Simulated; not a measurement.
# Relaxation of Al8N8F

These are results of DFT PBE, scalar-relativistic, plane waves, PAW, not measurements. Run with 420 eV cutoff, 2×2×2 k-mesh, Gaussian smearing of 0.01 eV, collinear spin.

What was changed: F interstitial, charge +0, atoms relaxed at the host's cell.

In a supercell of 17 atoms the defect feels its periodic images, and the cell reads as a metal on the mesh, so a level in the gap can't be told from a carrier in the bands.

Command:

```bash
dft run input.yaml --threads 4 --pin off --max-ram 8192MiB --backend cpu --events-out ev --progress --plain --runs-dir out
```

Input:

```yaml
crystal:
  lattice:
    - [0.0, 0.0, 5.0180433219]
    - [-3.1302084199, -5.4216800216, 0.0]
    - [6.2604168399, 0.0, 0.0]
  atoms:
    - { symbol: Al, position: [0.4992342259, 0.3333333333, 0.1666666667], spin: 0.1 }
    - { symbol: Al, position: [0.4992342259, 0.3333333333, 0.6666666667] }
    - { symbol: Al, position: [0.4992342259, 0.8333333333, 0.1666666667], spin: 0.1 }
    - { symbol: Al, position: [0.4992342259, 0.8333333333, 0.6666666667], spin: 0.1 }
    - { symbol: Al, position: [0.9992342259, 0.1666666667, 0.8333333333], spin: 0.1 }
    - { symbol: Al, position: [0.9992342259, 0.1666666667, 0.3333333333], spin: 0.1 }
    - { symbol: Al, position: [0.9992342259, 0.6666666667, 0.8333333333], spin: 0.1 }
    - { symbol: Al, position: [0.9992342259, 0.6666666667, 0.3333333333] }
    - { symbol: "N", position: [0.8807657741, 0.3333333333, 0.1666666667] }
    - { symbol: "N", position: [0.8807657741, 0.3333333333, 0.6666666667] }
    - { symbol: "N", position: [0.8807657741, 0.8333333333, 0.1666666667] }
    - { symbol: "N", position: [0.8807657741, 0.8333333333, 0.6666666667] }
    - { symbol: "N", position: [0.3807657741, 0.1666666667, 0.8333333333], spin: 0.1 }
    - { symbol: "N", position: [0.3807657741, 0.1666666667, 0.3333333333], spin: 0.1 }
    - { symbol: "N", position: [0.3807657741, 0.6666666667, 0.8333333333], spin: 0.1 }
    - { symbol: "N", position: [0.3807657741, 0.6666666667, 0.3333333333] }
    - { symbol: F, position: [0.2083333333, 0.0, 0.0], spin: 0.1 }
  host:
    lattice:
      - [3.1302084199, 0.0, 0.0]
      - [-1.56510421, 2.7108400108, 0.0]
      - [0.0, 0.0, 5.0180433219]
    atoms:
      - { symbol: Al, position: [0.6666666667, 0.3333333333, 0.4992342259] }
      - { symbol: Al, position: [0.3333333333, 0.6666666667, 0.9992342259] }
      - { symbol: "N", position: [0.6666666667, 0.3333333333, 0.8807657741] }
      - { symbol: "N", position: [0.3333333333, 0.6666666667, 0.3807657741] }
basis:
  ecutwfc: 420
  xc_grid: 2
kpoints:
  mp_grid: { grid: [2, 2, 2], shift: [0.0, 0.0, 0.0] }
hamiltonian:
  xc: pbe
scf:
  occupations: { method: gaussian, width: 0.01 }
output:
  forces: true
  stress: false
  eigenvalues: true
  populations: true
  charged_corrections:
    defect_position: [0.20833333, 0.0, 0.0]
    epsilon: [[8.2944, 0.0, 0.0], [0.0, 8.2944, 0.0], [0.0, 0.0, 9.8365]]
magnetization:
  spin_polarized: true
relax:
  adjacent_minimum: "off"
  f_tol: 0.025
  max_steps: 45
```

F is the free energy.

Steps:

| step | F − F(1) (eV) | largest force component (eV/Å) |
| --- | --- | --- |
| 1 | 0.0000 | 3.404 |
| 2 | -0.9543 | 2.481 |
| 3 | -1.4516 | 0.679 |
| 4 | -1.5355 | 0.404 |
| 5 | -1.5631 | 0.029 |
| 6 | -1.5632 | 0.003 |

Relaxed structure:

```xyz
17
Lattice="0.0000 0.0000 5.0180 -3.1302 -5.4217 0.0000 6.2604 0.0000 0.0000" Properties=species:S:1:pos:R:3 pbc="T T T"
Al    0.0000   -1.8222    2.5029
Al    3.1302   -1.8072    2.6256
Al   -1.5521   -4.5106    2.5029
Al    1.5521   -4.5106    2.5029
Al    4.7212   -0.8886    5.0539
Al    1.5392   -0.8886    5.0539
Al    3.1302   -3.6444    5.0539
Al    0.0000   -3.6145    4.9957
N     0.0000   -1.8858    4.3636
N     3.1302   -1.8072    4.5221
N    -1.4970   -4.4788    4.3636
N     1.4970   -4.4788    4.3636
N     4.6385   -0.9364    2.0039
N     1.6220   -0.9364    2.0039
N     3.1302   -3.5488    2.0039
N     0.0000   -3.6145    1.8645
F     0.0000    0.0000    0.6639
```

The run converged. It took 11 s on 4 threads of Arm Neoverse V1 (shared host), peak memory 0.5 GiB.